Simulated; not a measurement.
The system is Pd.

```
Pd
1.0
     2.78367    0.00000    0.00000
    -1.39183    2.41072    0.00000
     0.00000    0.00000    4.62889
Pd
2
Cartesian
  0.0000 1.6071 1.1572
  1.3918 0.8036 3.4717
```

This isn't the form of Pd at room conditions, which is fcc.

| Item | Value |
| --- | --- |
| Program | unnamed code |
| Task | relaxation of cell and atoms |
| Functional | HF |
| Potentials or basis | built-in PAW |
| Cutoff | 420 eV (not typed: the program's choice for these potentials) |
| k mesh | 6 × 6 × 3 |
| Occupations | fermi-dirac, width 0.05 eV |
| Spin | no spin polarisation |

At the start: volume 15.53 Å³/atom.

Question: How do energy, volume and symmetry change on relaxing?

Answer: It ends after 8 steps and the volume is 18.42 Å³/atom (+18.6 %); space group P6_3/mmc (No. 194, to 0.05 Å).

The path:
```
step  energy change (eV)  largest force (eV/Å)  volume (Å³)
   1              0.0000                0.0000        31.06
   2             -0.5376                0.0000        34.63
   3             -0.5413                0.0000        37.51
   4             -0.5437                0.0000        37.30
   5             -0.5442                0.0000        37.25
   6             -0.6155                0.0000        37.25
   7             -0.6214                0.0000        36.83
   8             -0.6142                0.0000        36.83
```

Final structure:
```
Pd
1.0
     2.90837    0.00000    0.00000
    -1.45418    2.51872    0.00000
     0.00000    0.00000    5.02785
Pd
2
Direct
  0.33333 0.66667 0.25000
  0.66667 0.33333 0.75000
```

Caveat: the k mesh is coarse (spacing up to 0.45 Å⁻¹), so the values aren't converged, least of all with exact exchange; the volume moved by over 15 %; the plane-wave basis is chosen anew once the cell has moved, so the energies of steps on either side of that aren't comparable; the pressure holds a Pulay correction of +1.9 GPa for the finite cutoff; the PAW data sets come from PBE, with cores solved anew for the run's functional, which leaves a small shift of forces and pressure.

The HF cell relaxation behind this (2 atoms in its input) took 85 s of wall time on one NVIDIA H100 GPU, with 2 threads of AMD EPYC 7R13 (Zen 3). The host was shared, so the time is rough. The program was a development build.
